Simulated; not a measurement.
**Pb: projected DOS by orbital**

```
CELL_PARAMETERS angstrom
3.47159 0.00000 0.00000
-1.73580 3.00649 0.00000
0.00000 0.00000 5.99739
ATOMIC_POSITIONS crystal
Pb 0.33333 0.66667 0.25000
Pb 0.66667 0.33333 0.75000
```

Atom numbers follow the list: Pb1, Pb2.

Structure from Materials Project entry mp-20745 (possibly hypothetical), not relaxed further.

Spin–orbit coupling is left out, though it moves levels of the heavy atoms by tenths of an eV or more.

The calculation used DFT, r2SCAN, all-electron LAPW, scalar-relativistic.

Sampling and basis: a Γ-centred 14×14×7 k mesh, Fermi–Dirac smearing of 0.03 eV, basis error target 0.25 meV/atom, no spin polarisation.

States per eV for one atom of each kind, in 0.4 eV bins named by their centres, from the Fermi level, projected on a minimal set of Löwdin-orthogonalised atomic shells; orbitals are real harmonics on the Cartesian axes, equal curves share a column, and empty bins are left out, as is all above 8.1 eV, near the top of the computed bands.

Pb1 6p:

```
# E all pz px=py
-11.9 0.01 0.00 0.00
-11.5 0.03 0.01 0.01
-11.1 0.06 0.02 0.02
-10.7 0.07 0.02 0.03
-10.3 0.08 0.03 0.03
-9.9 0.09 0.03 0.03
-9.5 0.10 0.03 0.04
-9.1 0.10 0.03 0.04
-8.7 0.11 0.03 0.04
-8.3 0.10 0.02 0.04
-7.9 0.08 0.02 0.03
-7.5 0.05 0.02 0.02
-7.1 0.04 0.01 0.02
-3.9 0.04 0.03 0.00
-3.5 0.24 0.08 0.08
-3.1 0.44 0.12 0.16
-2.7 0.59 0.16 0.21
-2.3 0.67 0.23 0.22
-1.9 0.49 0.17 0.16
-1.5 0.47 0.14 0.16
-1.1 0.40 0.14 0.13
-0.7 0.38 0.15 0.12
-0.3 0.57 0.26 0.16
0.1 0.41 0.15 0.13
0.5 0.48 0.17 0.16
0.9 0.47 0.15 0.16
1.3 0.52 0.20 0.16
1.7 0.49 0.16 0.17
2.1 0.55 0.19 0.18
2.5 0.63 0.22 0.20
2.9 0.74 0.28 0.23
3.3 0.73 0.29 0.22
3.7 0.59 0.22 0.19
4.1 0.82 0.35 0.23
4.5 0.66 0.25 0.21
4.9 0.51 0.14 0.19
5.3 0.43 0.10 0.16
5.7 0.34 0.08 0.13
6.1 0.28 0.06 0.11
6.5 0.20 0.03 0.09
6.9 0.14 0.01 0.07
7.3 0.10 0.01 0.05
7.7 0.09 0.02 0.04
```

Pb1 6s:

```
# E all
-11.9 0.04
-11.5 0.10
-11.1 0.13
-10.7 0.14
-10.3 0.18
-9.9 0.21
-9.5 0.25
-9.1 0.32
-8.7 0.41
-8.3 0.51
-7.9 0.52
-7.5 0.58
-7.1 0.66
-3.5 0.01
-3.1 0.03
-2.7 0.04
-2.3 0.07
-1.9 0.07
-1.5 0.08
-1.1 0.07
-0.7 0.06
-0.3 0.07
0.1 0.04
0.5 0.04
0.9 0.04
1.3 0.06
1.7 0.04
2.1 0.03
2.5 0.03
2.9 0.03
3.3 0.03
3.7 0.02
4.1 0.02
4.5 0.01
4.9 0.01
5.3 0.01
```

Run time: the run behind this (2 atoms in its input) needed 63 s of wall time on one thread of Arm Neoverse V2. Command: `dft run input.yaml --threads 1 --pin off --max-ram 2048MiB --backend cpu --events-out ev --progress --plain --runs-dir out`. The host was shared with other jobs. The program was a development build.
